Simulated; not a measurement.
Two runs on GdTl

The cell is the one relaxed in the Materials Project (mp-19966), not relaxed further here; entries there can be hypothetical. The listed cell was then made from it by scaling, straining or moving an atom.

First run: DFT, LDA, all-electron LAPW, scalar-relativistic.

Command: `dft run input.yaml --threads 1 --pin off --max-ram 3072MiB --backend cpu --events-out ev --progress --plain --runs-dir out` The run took 76 s on 1 thread of Arm Neoverse V1 (shared host), peak memory 0.62 GiB.

```yaml
crystal:
  lattice:
    - [3.8637490899, 0.0, 0.0]
    - [0.0, 3.8637490899, 0.0]
    - [0.0, 0.0, 3.8637490899]
  atoms:
    - { symbol: Gd, position: [0.0, 0.0, 0.0], spin: 7.0 }
    - { symbol: Tl, position: [0.5, 0.5, 0.5] }
magnetization:
  spin_polarized: true
kpoints:
  mp_grid: { grid: [10, 10, 10] }
scf:
  occupations: { method: fermi_dirac, width: 0.05 }
hamiltonian:
  xc: lda
  pseudopotentials: { kind: all_electron, lapw: { basis_error: 0.0005 } }
output:
  forces: true
  stress: true
  eigenvalues: true
```

Result: converged; pressure -5.37 GPa; moment 7.18 μB; 13 SCF iterations.

Semilocal functionals without a Hubbard term describe localised f shells poorly; where the shell is localised, the real material differs.

No spin–orbit coupling, which matters for the heavy atoms here.

The input is then changed:

```diff
@@ -6,5 +6,5 @@
   atoms:
     - { symbol: Gd, position: [0.0, 0.0, 0.0], spin: 7.0 }
-    - { symbol: Tl, position: [0.5, 0.5, 0.5] }
+    - { symbol: Tl, position: [0.5, 0.5, 0.5], spin: 3.0 }
 magnetization:
   spin_polarized: true
@@ -12,8 +12,9 @@
   mp_grid: { grid: [10, 10, 10] }
 scf:
-  occupations: { method: fermi_dirac, width: 0.05 }
+  occupations: { method: tetrahedron_uncorrected }
 hamiltonian:
   xc: lda
   pseudopotentials: { kind: all_electron, lapw: { basis_error: 0.0005 } }
+  hubbard: { sites: [{ species: Gd, l: f, u_eff: 4.0 }], double_counting: fll }
 output:
   forces: true
```

Problem. What does the second run give?

Solution. It converged; pressure -5.84 GPa; moment 7.29 μB; 15 SCF iterations.
